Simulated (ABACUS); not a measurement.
# SnSe (Fm-3m) in ABACUS: further runs, part 2 of 2

ABACUS 3.10.1. The steps go on from the part before.

## 4. Relaxation of cell and atoms, PBE, target pressure 10 GPa, at which the enthalpy is minimised

run_abacus.py

```python
"""ABACUS run from a structure file: ASE reads it, the script writes STRU, KPT and INPUT."""
import re
import subprocess
from ase.io import read
from ase.units import Bohr

atoms = read("POSCAR")
atoms = atoms[(-atoms.numbers).argsort(kind="stable")]  # ABACUS lists atoms element by element
pseudo = {'Sn': 'Sn.upf', 'Se': 'Se.upf'}
orbital = {}
magmoms = None
kmesh = [6, 6, 6]
params = {
    'suffix': 'SnSe',
    'calculation': 'cell-relax',
    'basis_type': 'pw',
    'pseudo_dir': './',
    'symmetry': 1,
    'dft_functional': 'pbe',
    'ecutwfc': 87,
    'pseudo_rcut': 7,
    'nspin': 1,
    'nbands': 19,
    'ks_solver': 'dav',
    'smearing_method': 'fd',
    'smearing_sigma': 0.00367493,
    'scf_thr': 1e-08,
    'scf_nmax': 100,
    'mixing_type': 'broyden',
    'mixing_beta': 0.7,
    'cal_force': 1,
    'cal_stress': 1,
    'relax_nmax': 60,
    'force_thr_ev': 0.01,
    'relax_method': 'cg',
    'out_stru': 1,
    'stress_thr': 0.2,
    'press1': 100,
    'press2': 100,
    'press3': 100,
    'kpar': 4,
}

symbols = atoms.get_chemical_symbols()
elements = list(dict.fromkeys(symbols))
lines = ["ATOMIC_SPECIES"] + [f"{e} {atoms.get_masses()[symbols.index(e)]:.4f} {pseudo[e]}" for e in elements]
if orbital:
    lines += ["", "NUMERICAL_ORBITAL"] + [orbital[e] for e in elements]
lines += ["", "LATTICE_CONSTANT", f"{1 / Bohr:.10f}", "", "LATTICE_VECTORS"]
lines += [" ".join(f"{x:.10f}" for x in v) for v in atoms.cell]
lines += ["", "ATOMIC_POSITIONS", "Direct"]
for e in elements:
    lines += ["", e, "0.0", str(symbols.count(e))]
    for i, p in enumerate(atoms.get_scaled_positions(wrap=False)):
        if symbols[i] == e:
            mag = "" if magmoms is None else " mag " + " ".join(str(x) for x in (magmoms[i] if isinstance(magmoms[i], list) else [magmoms[i]]))
            lines.append(" ".join(f"{x:.10f}" for x in p) + " 1 1 1" + mag)
open("STRU", "w").write("\n".join(lines) + "\n")
open("KPT", "w").write("K_POINTS\n0\nGamma\n%d %d %d 0 0 0\n" % tuple(kmesh))
open("INPUT", "w").write("INPUT_PARAMETERS\n" + "".join(f"{k:<20s}{v}\n" for k, v in params.items()))

done = subprocess.run(['mpirun', '-np', '4', 'abacus'])
if done.returncode:
    raise SystemExit(done.returncode)
log = open("OUT.SnSe/running_cell-relax.log").read()
print("final energy (eV):", re.findall(r"FINAL_ETOT_IS (\S+)", log))
```

POSCAR

```
SnSe
1.0
    0.0000000000      3.0100000000      3.0100000000
    3.0100000000      0.0000000000      3.0100000000
    3.0100000000      3.0100000000      0.0000000000
Sn Se
1 1
Direct
    0.0000000000      0.0000000000      0.0000000000
    0.5000000000      0.5000000000      0.5000000000
```

Potentials or basis: PseudoDojo NC SR 0.4.1 PBE standard, plane waves.

On the command line:

```
OMP_NUM_THREADS=1 python run_abacus.py > log
```

running log:

```text
ABACUS v3.10.1

               Atomic-orbital Based Ab-initio Computation at UStc

 ------------------------------------------------------------------------------------

 READING GENERAL INFORMATION
                           global_out_dir = OUT.SnSe/
                           global_in_card = INPUT
                               pseudo_dir = ./
                              orbital_dir =
                                    DSIZE = 4
                                    GSIZE = 1

 READING UNITCELL INFORMATION
                                    ntype = 2
                  lattice constant (Bohr) = 1.88973
              lattice constant (Angstrom) = 1

 READING ATOM TYPE 1
                               atom label = Sn
                      L=0, number of zeta = 1
                      L=1, number of zeta = 1
                      L=2, number of zeta = 1
             number of atom for this type = 1

 READING ATOM TYPE 2
                               atom label = Se
                      L=0, number of zeta = 1
                      L=1, number of zeta = 1
[... 193 lines left out ...]
 projector 3 L=1
 projector 4 L=1
 projector 5 L=2
 projector 6 L=2
 Se non-local projectors:
 projector 1 L=0
 projector 2 L=0
 projector 3 L=1
 projector 4 L=1
 projector 5 L=2
 projector 6 L=2
      TOTAL NUMBER OF NONLOCAL PROJECTORS = 36

 Init Non-Local PseudoPotential table :
 Init Non-Local-Pseudopotential done.

                                     npwx = 5084

 Make real space PAO into reciprocal space.
       max mesh points in Pseudopotential = 701
     dq(describe PAO in reciprocal space) = 0.01
                                    max q = 1873

 number of pseudo atomic orbitals for Sn is 3
WARNING: norm of atomic wavefunction # 2 of atomic type Sn is 0.999783, renormalized
WARNING: norm of atomic wavefunction # 3 of atomic type Sn is 0.992073, renormalized

 number of pseudo atomic orbitals for Se is 3
WARNING: norm of atomic wavefunction # 2 of atomic type Se is 0.999994, renormalized
WARNING: norm of atomic wavefunction # 3 of atomic type Se is 0.99943, renormalized

 -------------------------------------------
 STEP OF RELAXATION : 1
 -------------------------------------------
                                 init_chg = atomic

 PW ALGORITHM --------------- ION=   1  ELEC=   1--------------------------------

 Notice: Threshold on eigenvalues was too large.
 hsover_error=0.3 > DRHO=0.0538838
 Origin diag ethr = 0.01
 New diag ethr = 0.000179613
[... 2934 lines left out ...]
 Largest gradient in stress is 0.029594 kbar.
 Threshold is 0.200000 kbar.

 Relaxation is converged!

 --------------------------------------------
 !FINAL_ETOT_IS -5444.1547631940902647 eV
 --------------------------------------------
```

INPUT:

```text
INPUT_PARAMETERS
suffix              SnSe
calculation         cell-relax
basis_type          pw
pseudo_dir          ./
symmetry            1
dft_functional      pbe
ecutwfc             87
pseudo_rcut         7
nspin               1
nbands              19
ks_solver           dav
smearing_method     fd
smearing_sigma      0.00367493
scf_thr             1e-08
scf_nmax            100
mixing_type         broyden
mixing_beta         0.7
cal_force           1
cal_stress          1
relax_nmax          60
force_thr_ev        0.01
relax_method        cg
out_stru            1
stress_thr          0.2
press1              100
press2              100
press3              100
kpar                4
```

What came out:

```
Free energy                                            : -5444.1548 eV
Relaxed volume                                         : 23.83 Å³/atom
Relaxed cell                                           : a = 4.070 Å, b = 4.070 Å, c = 4.070 Å, α = 60.00°, β = 60.00°, γ = 60.00°
Space group after relaxing (to 0.05 Å)                 : Fm-3m (No. 225)
Energy change on relaxing (the enthalpy is what falls) : +102.4 meV/atom
Ionic steps                                            : 32
Pressure after relaxing                                : 10.0 GPa
Band gap on the k mesh                                 : 1.23 eV, indirect (least direct gap 1.24 eV)
```

The path:
| step | energy change (eV) | largest force (eV/Å) | pressure (GPa) | volume (Å³) |
| --- | --- | --- | --- | --- |
| 1 | 0.0000 | 0.0000 | 0.62 | 54.54 |
| 2 | 0.7202 | 0.0000 | 23.10 | 42.49 |
| 3 | 0.1560 | 0.0000 | 8.49 | 48.52 |
| 4 | 0.1975 | 0.0000 | 9.78 | 47.79 |
| 5 | 0.1978 | 0.0000 | 9.79 | 47.78 |
| 6 | 0.1986 | 0.0000 | 9.81 | 47.77 |
| 7 | 0.1986 | 0.0000 | 9.82 | 47.77 |
| 8 | 0.1987 | 0.0000 | 9.81 | 47.77 |
| 9 | 0.1987 | 0.0000 | 9.81 | 47.77 |
| 10 | 0.1987 | 0.0000 | 9.81 | 47.77 |
| 11 | 0.1987 | 0.0000 | 9.82 | 47.77 |
| 12 | 0.1988 | 0.0000 | 9.82 | 47.77 |
| 13 | 0.1989 | 0.0000 | 9.81 | 47.77 |
| 14 | 0.1990 | 0.0000 | 9.81 | 47.76 |
| 15 | 0.1990 | 0.0000 | 9.82 | 47.76 |
| 16 | 0.1992 | 0.0000 | 9.83 | 47.76 |
| 17 | 0.1992 | 0.0000 | 9.83 | 47.76 |
| 18 | 0.1995 | 0.0000 | 9.83 | 47.76 |
| 19 | 0.1996 | 0.0000 | 9.84 | 47.75 |
| 20 | 0.1999 | 0.0000 | 9.85 | 47.75 |
| 21 | 0.2001 | 0.0000 | 9.86 | 47.75 |
| 22 | 0.2005 | 0.0000 | 9.86 | 47.74 |
| 23 | 0.2007 | 0.0000 | 9.87 | 47.74 |
| 24 | 0.2013 | 0.0000 | 9.90 | 47.73 |
| 25 | 0.2016 | 0.0000 | 9.90 | 47.72 |
| 26 | 0.2022 | 0.0000 | 9.92 | 47.71 |
| 27 | 0.2025 | 0.0000 | 9.93 | 47.71 |
| 28 | 0.2035 | 0.0000 | 9.96 | 47.69 |
| 29 | 0.2036 | 0.0000 | 9.96 | 47.69 |
| 30 | 0.2040 | 0.0000 | 9.97 | 47.68 |
| 31 | 0.2042 | 0.0000 | 9.97 | 47.68 |
| 32 | 0.2048 | 0.0000 | 10.00 | 47.67 |

Final structure:
```yaml
crystal:
  lattice:
    - [0.00000, 2.87786, 2.87786]
    - [2.87786, 0.00000, 2.87786]
    - [2.87786, 2.87786, 0.00000]
  atoms:
    - { symbol: Sn, position: [0.00000, 0.00000, 0.00000] }
    - { symbol: Se, position: [0.50000, 0.50000, 0.50000] }
```

Caveat: spin-orbit coupling is left out, which moves the levels of the heavy elements. A k mesh can miss the band edges.

## 5. Relaxation of cell and atoms, PBE, target pressure 20 GPa, at which the enthalpy is minimised

Changes to run_abacus.py since step 4:

```diff
@@ -37,5 +37,5 @@
     'stress_thr': 0.2,
-    'press1': 100,
-    'press2': 100,
-    'press3': 100,
+    'press1': 200,
+    'press2': 200,
+    'press3': 200,
     'kpar': 4,
```

POSCAR is that of step 4.

Potentials or basis: PseudoDojo NC SR 0.4.1 PBE standard, plane waves.

On the command line:

```
OMP_NUM_THREADS=1 python run_abacus.py > log
```

running log:

```text
ABACUS v3.10.1

               Atomic-orbital Based Ab-initio Computation at UStc

 ------------------------------------------------------------------------------------

 READING GENERAL INFORMATION
                           global_out_dir = OUT.SnSe/
                           global_in_card = INPUT
                               pseudo_dir = ./
                              orbital_dir =
                                    DSIZE = 4
                                    GSIZE = 1

 READING UNITCELL INFORMATION
                                    ntype = 2
                  lattice constant (Bohr) = 1.88973
              lattice constant (Angstrom) = 1

 READING ATOM TYPE 1
                               atom label = Sn
                      L=0, number of zeta = 1
                      L=1, number of zeta = 1
                      L=2, number of zeta = 1
             number of atom for this type = 1

[... 232 lines left out ...]

 PW ALGORITHM --------------- ION=   1  ELEC=   1--------------------------------

 Notice: Threshold on eigenvalues was too large.
 hsover_error=0.3 > DRHO=0.0538838
 Origin diag ethr = 0.01
 New diag ethr = 0.000179613
[... 391 lines left out ...]
 Largest gradient in stress is 20.394841 kbar.
 Threshold is 0.200000 kbar.

 Relaxation is not converged yet!
Too many Brent steps, let's do next CG step
DIRECT COORDINATES
    atom                   x                   y                   z     mag                  vx                  vy                  vz
taud_Sn1            0.0000000000        0.0000000000        0.0000000000  0.0000        0.0000000000        0.0000000000        0.0000000000
taud_Se1            0.5000000000        0.5000000000        0.5000000000  0.0000        0.0000000000        0.0000000000        0.0000000000

                          Volume (Bohr^3) = 253.954289
                             Volume (A^3) = 37.632098
[... 353 lines left out ...]
 Largest gradient in stress is 154.462412 kbar.
 Threshold is 0.200000 kbar.

 Relaxation is not converged yet!
Too many Brent steps, let's do next CG step
DIRECT COORDINATES
    atom                   x                   y                   z     mag                  vx                  vy                  vz
taud_Sn1            0.0000000000        0.0000000000        0.0000000000  0.0000        0.0000000000        0.0000000000        0.0000000000
taud_Se1            0.5000000000        0.5000000000        0.5000000000  0.0000        0.0000000000        0.0000000000        0.0000000000

                          Volume (Bohr^3) = 344.640210
                             Volume (A^3) = 51.070349
[... 2427 lines left out ...]
 Largest gradient in stress is 0.140188 kbar.
 Threshold is 0.200000 kbar.

 Relaxation is converged!

 --------------------------------------------
 !FINAL_ETOT_IS -5443.7722025785278674 eV
 --------------------------------------------
```

INPUT:

```text
INPUT_PARAMETERS
suffix              SnSe
calculation         cell-relax
basis_type          pw
pseudo_dir          ./
symmetry            1
dft_functional      pbe
ecutwfc             87
pseudo_rcut         7
nspin               1
nbands              19
ks_solver           dav
smearing_method     fd
smearing_sigma      0.00367493
scf_thr             1e-08
scf_nmax            100
mixing_type         broyden
mixing_beta         0.7
cal_force           1
cal_stress          1
relax_nmax          60
force_thr_ev        0.01
relax_method        cg
out_stru            1
stress_thr          0.2
press1              200
press2              200
press3              200
kpar                4
```

STRU:

```text
ATOMIC_SPECIES
Sn 118.7100 Sn.upf
Se 78.9710 Se.upf

LATTICE_CONSTANT
1.8897261258

LATTICE_VECTORS
0.0000000000 3.0100000000 3.0100000000
3.0100000000 0.0000000000 3.0100000000
3.0100000000 3.0100000000 0.0000000000

ATOMIC_POSITIONS
Direct

Sn
0.0
1
0.0000000000 0.0000000000 -0.0000000000 1 1 1

Se
0.0
1
0.5000000000 0.5000000000 0.5000000000 1 1 1
```

Results:

* Free energy: -5443.7722 eV
* Relaxed volume: 21.74 Å³/atom
* Relaxed cell: a = 3.947 Å, b = 3.947 Å, c = 3.947 Å, α = 60.00°, β = 60.00°, γ = 60.00°
* Space group after relaxing (to 0.05 Å): Fm-3m (No. 225)
* Energy change on relaxing (the enthalpy is what falls): +293.7 meV/atom
* Ionic steps: 36
* Pressure after relaxing: 20.0 GPa
* Band gap on the k mesh: 0.88 eV, indirect (least direct gap 1.23 eV)

The path:
```
step  energy change (eV)  largest force (eV/Å)  pressure (GPa)  volume (Å³)
   1              0.0000                0.0000            0.62        54.54
   2              4.0426                0.0000           90.04        31.76
   3              0.3020                0.0000           12.79        46.30
   4              0.5031                0.0000           17.96        44.19
   5              1.7114                0.0000           43.73        37.63
   6              0.0003                0.0000            0.69        54.46
   7              0.0537                0.0000            4.56        51.07
   8              0.0537                0.0000            4.55        51.07
   9              0.0537                0.0000            4.57        51.07
  10              2.2595                0.0000           53.92        35.82
  11              0.4544                0.0000           16.77        44.64
  12              0.5673                0.0000           19.51        43.64
  13              0.5684                0.0000           19.55        43.63
  14              0.5719                0.0000           19.61        43.60
  15              0.5720                0.0000           19.62        43.60
  16              0.5722                0.0000           19.63        43.60
  17              0.5723                0.0000           19.64        43.60
  18              0.5726                0.0000           19.64        43.60
  19              0.5727                0.0000           19.64        43.60
  20              0.5731                0.0000           19.65        43.59
  21              0.5733                0.0000           19.66        43.59
  22              0.5739                0.0000           19.68        43.59
  23              0.5742                0.0000           19.68        43.58
  24              0.5751                0.0000           19.70        43.58
  25              0.5756                0.0000           19.72        43.57
  26              0.5769                0.0000           19.75        43.56
  27              0.5774                0.0000           19.76        43.56
  28              0.5791                0.0000           19.79        43.55
  29              0.5798                0.0000           19.81        43.54
  30              0.5819                0.0000           19.86        43.52
  31              0.5826                0.0000           19.88        43.52
  32              0.5845                0.0000           19.93        43.50
  33              0.5850                0.0000           19.93        43.50
  34              0.5864                0.0000           19.97        43.49
  35              0.5867                0.0000           19.97        43.48
  36              0.5874                0.0000           20.01        43.48
```

Final structure:
```yaml
crystal:
  lattice:
    - [0.00000, 2.79093, 2.79093]
    - [2.79093, 0.00000, 2.79093]
    - [2.79093, 2.79093, 0.00000]
  atoms:
    - { symbol: Sn, position: [0.00000, 0.00000, 0.00000] }
    - { symbol: Se, position: [0.50000, 0.50000, 0.50000] }
```

Caveat: the volume moved by over 15 %; spin-orbit coupling is left out, which moves the levels of the heavy elements. A k mesh can miss the band edges.

## 6. Relaxation of cell and atoms, PBE, target pressure 30 GPa, at which the enthalpy is minimised

Changes to run_abacus.py since step 5:

```diff
@@ -37,5 +37,5 @@
     'stress_thr': 0.2,
-    'press1': 200,
-    'press2': 200,
-    'press3': 200,
+    'press1': 300,
+    'press2': 300,
+    'press3': 300,
     'kpar': 4,
```

POSCAR is that of step 5.

Potentials or basis: PseudoDojo NC SR 0.4.1 PBE standard, plane waves.

On the command line:

```
OMP_NUM_THREADS=1 python run_abacus.py > log
```

The run converged. Its results:

* Free energy: -5443.3307 eV
* Relaxed volume: 20.31 Å³/atom
* Relaxed cell: a = 3.858 Å, b = 3.858 Å, c = 3.858 Å, α = 60.00°, β = 60.00°, γ = 60.00°
* Space group after relaxing (to 0.05 Å): Fm-3m (No. 225)
* Energy change on relaxing (the enthalpy is what falls): +514.4 meV/atom
* Ionic steps: 55
* Pressure after relaxing: 30.0 GPa
* Band gap on the k mesh: 0.53 eV, indirect (least direct gap 1.00 eV)

The path:
| step | energy change (eV) | largest force (eV/Å) | pressure (GPa) | volume (Å³) |
| --- | --- | --- | --- | --- |
| 1 | 0.0000 | 0.0000 | 0.62 | 54.54 |
| 3 | 0.1478 | 0.0000 | 8.19 | 48.68 |
| 5 | 3.6960 | 0.0000 | 82.76 | 32.40 |
| 7 | 0.0420 | 0.0000 | 3.99 | 51.51 |
| 9 | 0.0420 | 0.0000 | 3.97 | 51.51 |
| 11 | 0.6431 | 0.0000 | 21.31 | 43.05 |
| 13 | 2.3989 | 0.0000 | 56.74 | 35.42 |
| 15 | 0.2911 | 0.0000 | 12.48 | 46.44 |
| 17 | 0.2911 | 0.0000 | 12.48 | 46.44 |
| 19 | 0.9278 | 0.0000 | 27.76 | 41.18 |
| 21 | 1.0223 | 0.0000 | 29.83 | 40.65 |
| 23 | 1.0227 | 0.0000 | 29.84 | 40.65 |
| 25 | 1.0227 | 0.0000 | 29.84 | 40.65 |
| 27 | 1.0228 | 0.0000 | 29.84 | 40.65 |
| 29 | 1.0228 | 0.0000 | 29.85 | 40.65 |
| 31 | 1.0228 | 0.0000 | 29.84 | 40.65 |
| 33 | 1.0229 | 0.0000 | 29.84 | 40.65 |
| 35 | 1.0229 | 0.0000 | 29.84 | 40.65 |
| 37 | 1.0230 | 0.0000 | 29.84 | 40.65 |
| 39 | 1.0232 | 0.0000 | 29.84 | 40.65 |
| 41 | 1.0234 | 0.0000 | 29.84 | 40.65 |
| 43 | 1.0237 | 0.0000 | 29.86 | 40.65 |
| 45 | 1.0241 | 0.0000 | 29.87 | 40.64 |
| 47 | 1.0247 | 0.0000 | 29.89 | 40.64 |
| 49 | 1.0255 | 0.0000 | 29.90 | 40.64 |
| 51 | 1.0265 | 0.0000 | 29.93 | 40.63 |
| 53 | 1.0278 | 0.0000 | 29.95 | 40.62 |
| 55 | 1.0289 | 0.0000 | 29.98 | 40.62 |

Final structure:
```
Sn Se
1.0
     0.00000    2.72831    2.72831
     2.72831    0.00000    2.72831
     2.72831    2.72831    0.00000
Sn Se
1 1
Cartesian
  0.0000 0.0000 0.0000
  2.7283 2.7283 2.7283
```

Levels at points of the mesh, in eV from the valence-band top:
```csv
k point,band 11,band 12,band 13,band 14,band 15,band 16,band 17,band 18
"(0.00, 0.00, 0.00)",-16.71,-4.24,-3.52,-3.52,-3.52,5.04,5.09,5.09
"(0.50, 0.50, 0.50)",-14.99,-10.36,-3.17,-3.17,-0.67,0.53,0.53,1.54
"(0.50, 0.50, 0.00)",-14.27,-8.22,-6.56,-5.63,-5.63,1.47,6.80,6.80
```

Caveat: the volume moved by over 15 %; spin-orbit coupling is left out, which moves the levels of the heavy elements. A k mesh can miss the band edges.

## 7. Overview

| cell | gap on the mesh (eV) | pressure (GPa) |
| --- | --- | --- |
| relaxed | 0.52 | 0.0 |
| relaxed to 5 GPa | 0.91 | 5.0 |
| relaxed to 10 GPa | 1.23 | 10.0 |
| relaxed to 20 GPa | 0.88 | 20.0 |
| relaxed to 30 GPa | 0.53 | 30.0 |

Alike in all rows: task relaxation of cell and atoms; level PBE; potentials or basis PseudoDojo NC SR 0.4.1 PBE standard, plane waves; no spin polarisation; k mesh 6 × 6 × 6; cutoff (eV) 1184; smearing fermi-dirac 0.05 eV.

Caveats: spin-orbit coupling is left out, which moves the levels of the heavy elements; the volume moved by over 15 % (some runs).

Total energies depend on the potentials used, so only differences within one code and one set of settings carry meaning.
